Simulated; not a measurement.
## RbLaS$_{2}$: frozen-core PAW against all-electron methods

```
Rb La S
1.0
     2.14800    1.24015    7.64333
    -2.14800    1.24015    7.64333
     0.00000   -2.48030    7.64333
Rb La S
1 1 2
Cartesian
  0.0000 0.0000 0.0000
  0.0000 0.0000 11.4650
  0.0000 0.0000 5.3587
  0.0000 0.0000 17.5713
```

Atom numbers follow the list: Rb1, La2, S3, S4.

The conventional cell has a = 4.296 Å, b = 4.296 Å, c = 22.930 Å, α = 90.00°, β = 90.00°, γ = 120.00°. Rb (atom 1) has 6 S at 3.37 Å as nearest neighbours. La (atom 2) has 6 S at 2.92 Å as nearest neighbours. Around S (atom 3) lie 3 La at 2.92 Å.

The cell comes from COD entry 4030785, which wasn't checked; take it as a given geometry.

No spin–orbit coupling, which matters for the heavy atoms here.

Levels of theory: DFT, LDA, PAW with the program's default frozen-core files, scalar-relativistic; DFT, LDA, all-electron LAPW, scalar-relativistic.

For PAW: a Γ-centred 7×7×7 k mesh, Fermi–Dirac smearing of 0.01 eV, cutoff 420 eV, no spin polarisation; the PAW files were made with PBE, and the program remakes their frozen cores for this functional. LAPW targets a basis error of 0.5 meV/atom. The runs share mesh, smearing and spin set-up. Plane-wave (PAW) pressures include the program's estimate of the Pulay term.

Stress and pressure are positive in compression.

Levels count from the top of the valence band.

PAW results:

```json
{"quantity": "pressure (GPa)", "PAW": "-2.86"}
{"quantity": "stress xx (GPa)", "PAW": "-2.79"}
{"quantity": "stress zz (GPa)", "PAW": "-3.01"}
{"quantity": "force on S3, z (eV/Å)", "PAW": "-0.259"}
{"quantity": "band gap (eV)", "PAW": "2.435"}
{"quantity": "highest filled level at S2 (eV)", "PAW": "-0.368"}
{"quantity": "lowest empty level at S2 (eV)", "PAW": "3.215"}
{"quantity": "highest filled level at L (eV)", "PAW": "-0.319"}
{"quantity": "lowest empty level at L (eV)", "PAW": "2.953"}
{"quantity": "highest filled level at Γ (eV)", "PAW": "0.000"}
{"quantity": "lowest empty level at Γ (eV)", "PAW": "3.496"}
```

Question: What does full-potential LAPW give for the same quantities?

Answer: 
| quantity | LAPW |
| --- | --- |
| pressure (GPa) | -2.85 |
| stress xx (GPa) | -2.78 |
| stress zz (GPa) | -3.00 |
| force on S3, z (eV/Å) | -0.256 |
| band gap (eV) | 2.434 |
| highest filled level at S2 (eV) | -0.369 |
| lowest empty level at S2 (eV) | 3.221 |
| highest filled level at L (eV) | -0.319 |
| lowest empty level at L (eV) | 2.952 |
| highest filled level at Γ (eV) | 0.000 |
| lowest empty level at Γ (eV) | 3.510 |

Of two timed runs behind this (inputs of 4 atoms), the shorter needed 25 s of wall time and the longer 35 s, on one thread of Intel Xeon 6975P-C (Granite Rapids). Launch command: `dft run input.yaml --threads 1 --pin off --max-ram 4096MiB --backend cpu --events-out ev --progress --plain --runs-dir out`. The hosts were shared, and the program was a development build.
